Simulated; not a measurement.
**MnSe: the effect of functional**

Crystal: MnSe.

```
Se Mn
1.0
     0.00000    2.96707    2.96707
     2.96707    0.00000    2.96707
     2.96707    2.96707    0.00000
Se Mn
1 1
Direct
  0.75000 0.75000 0.75000
  0.00000 0.00000 0.00000
```

The cell isn't the ideal one: volume scaled by 1.06.

Alike in all runs:

- Program: an electronic-structure code
- Task: single point
- Potentials or basis: built-in PAW
- k mesh: 8 × 8 × 8
- Occupations: fermi-dirac, width 0.05 eV
- Spin: collinear spin, ferromagnetic start
- Starting moments: [0.0, 4.0] μB

| functional | cutoff | gap on the mesh (eV) | pressure (GPa) | moment (μB) |
| --- | --- | --- | --- | --- |
| LDA | 420 eV (not typed: the program's choice for these potentials) | ? | ? | ? |
| PBEsol | 420 eV (not typed: the program's choice for these potentials) | none | -2.6 | 4.97 |
| r2SCAN | 500 eV (not typed: the program's choice for these potentials) | 0.86 | -0.3 | 5.00 |

Problem. What does the run with functional LDA give?

Solution. gap on the mesh none; pressure -5.1 GPa; moment 4.90 μB.

Caveats: a cell with one magnetic atom can't hold antiferromagnetic order, which such compounds often take; the PAW data sets come from PBE, with cores solved anew for the run's functional, which leaves a small shift of forces and pressure; semilocal functionals often make such compounds metallic where correlation or magnetic order opens a gap, which also shifts bond lengths (some runs); the magnetic or orbital state may not be the lowest (some runs).

A k mesh can miss the band edges.

A gap of «none» marks a metal or a gap under the smearing width.

Runs at the PBE level aren't shown here.

Wall time of the runs with 2 atoms in the input: PBEsol single point, 5.2 s; LDA single point, 6.8 s; r2SCAN single point, 15 s. They ran on 2 threads of Arm Neoverse V1. Launch command: `dft run input.yaml --threads 2 --pin off --max-ram 5632MiB --backend cpu --events-out ev --progress --plain --runs-dir out`. This isn't a like-for-like benchmark. The hosts were shared, so the times are rough. The program was a development build.
